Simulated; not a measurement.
The system is HfTc.

```
Hf Tc
1.0
     3.27000    0.00000    0.00000
     0.00000    3.27000    0.00000
     0.00000    0.00000    3.27000
Hf Tc
1 1
Direct
  0.00000 0.00000 0.00000
  0.50000 0.50000 0.50000
```

| Item | Value |
| --- | --- |
| Program | unnamed code |
| Task | relaxation of cell and atoms |
| Functional | PBEsol |
| Potentials or basis | all-electron LAPW, scalar-relativistic |
| Basis error allowed | 0.001 eV/atom |
| k mesh | 8 × 8 × 8 |
| Occupations | fermi-dirac, width 0.05 eV |
| Spin | no spin polarisation |

At the start: volume 17.48 Å³/atom.

How do energy, volume and symmetry change on relaxing?

Over 4 steps the energy falls by 16.3 meV/atom and the volume is 16.80 Å³/atom (-3.9 %); space group Pm-3m (No. 221, to 0.05 Å).

Step by step:
```tsv
step	energy change (eV)	largest force (eV/Å)	volume (Å³)
1	0.0000	0.0000	34.97
2	-0.0318	0.0000	33.81
3	-0.0326	0.0000	33.60
4	-0.0326	0.0000	33.60
```

Final structure:
```yaml
crystal:
  lattice:
    - [3.22673, 0.00000, 0.00000]
    - [0.00000, 3.22673, 0.00000]
    - [0.00000, 0.00000, 3.22673]
  atoms:
    - { symbol: Hf, position: [0.00000, 0.00000, 0.00000] }
    - { symbol: Tc, position: [0.50000, 0.50000, 0.50000] }
```

The PBEsol cell relaxation behind this (2 atoms in its input) needed 55 s (wall time) on one thread of Arm Neoverse V2, with a peak memory of 0.36 GiB. The command was `dft run input.yaml --threads 1 --pin off --max-ram 3072MiB --backend cpu --events-out ev --progress --plain --runs-dir out`. The host was shared, and the program was a development build.
